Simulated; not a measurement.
HfO₂: enthalpy under pressure, worked through

Level of theory: DFT r2SCAN, scalar-relativistic, plane waves, PAW. Run with 500 eV cutoff, 6×6×8 k-mesh, Gaussian smearing of 0.02 eV, no spin polarisation.

The relaxed crystal:

```
CELL_PARAMETERS angstrom
4.83820 0.00000 0.00000
0.00000 4.83820 0.00000
0.00000 0.00000 3.22035
ATOMIC_POSITIONS crystal
Hf 0.00000 0.00000 0.00000
Hf 0.50000 0.50000 0.50000
O 0.19492 0.80508 0.50000
O 0.30508 0.30508 0.00000
O 0.69492 0.69492 0.00000
O 0.80508 0.19492 0.50000
```

Cell and atoms were relaxed at each target pressure within the start's symmetry (P4_2/mnm), at zero temperature; other phases can be more stable under pressure. H = E + PV with P the target; E is the free energy at the smearing used, whose derivative the pressure is, per atom and counted from zero pressure.

Spin-orbit coupling is left out, which matters for the bands and energies of heavy elements.

```csv
P (GPa),V (Å³/atom),E − E0 (meV),H − H0 (meV)
0,12.564,0.0,0.0
1,12.510,0.2,78.2
4,12.350,2.6,310.9
12,11.973,21.1,917.9
25,11.463,79.3,1867.9
50,10.713,251.8,3595.0
90,9.856,619.7,6156.1
```

Thermodynamics gives dH/dP = V along a relaxed path. Integrate V over P by the trapezoid rule and compare with the computed enthalpies.

With 1 eV/Å³ = 160.22 GPa, each step adds the mean volume times ΔP / 160.22:
| P (GPa) | ∫V dP (meV) | H − H0 (meV) | difference (meV) |
| --- | --- | --- | --- |
| 1 | 78.2 | 78.2 | 0.0 |
| 4 | 311.0 | 310.9 | 0.1 |
| 12 | 918.3 | 917.9 | 0.4 |
| 25 | 1869.1 | 1867.9 | 1.1 |
| 50 | 3599.2 | 3595.0 | 4.2 |
| 90 | 6166.7 | 6156.1 | 10.6 |

V(P) curves upward, so the trapezoid rule runs high; integrating a smooth curve through the same points (P as a polynomial of degree 4 in ln V) puts that excess at about 10.4 meV at 90 GPa, against the 10.6 meV found.

At 90 GPa, how much of the enthalpy change is stored energy and how much is the PV term?

E rises by 620 meV/atom and PV is 90 × 9.856 / 160.22 = 5536 meV/atom, so PV makes 90 % of ΔH. So between rival structures at high pressure a small difference in volume can outweigh the difference in energy: 1 % of this volume is worth 55.4 meV/atom at this pressure.

What bulk modulus do the lowest pressures give, and how is the compression shared among the axes?

From the pressures that the runs reached, -0.98 GPa (12.618 Å³) and 0.98 GPa (12.510 Å³), B = −ΔP/Δln V = 1.96 / 0.0086 = 227 GPa, a mean over that range. The linear compressibilities −Δln(length)/ΔP are 1.57 along a, 1.57 along b, 1.26 along c (in TPa⁻¹). With fixed angles they add up to 1/B: 4.40 against 4.40. Softest: a and b, at 36 % of the volume change per axis.

The gap is 4.519 eV at -0.98 GPa and 4.544 eV at 0.98 GPa. What pressure coefficient and volume deformation potential follow?

dE_g/dP = 13.0 meV/GPa, and a_V = dE_g/d ln V = −B dE_g/dP = -2.94 eV. If the edges move to other points of the zone within the range, this is a mean of two slopes. Gaps are generalised Kohn–Sham gaps over the whole zone.

This rutile-type form isn't the usual stable structure of the compound.

Run times: 15 of the runs behind this (inputs of 6 atoms) needed 58 s to 3.1 min of wall time each (median 76 s), on 1 to 2 threads of AMD EPYC (Zen 3) or Arm Neoverse V1. Among them: r2SCAN cell relaxation, 70 s on 2 threads. Launch command of the longest: `dft run input.yaml --threads 1 --pin off --max-ram 2560MiB --backend cpu --events-out ev --progress --plain --runs-dir out`. The hosts were shared, and the program was a development build.
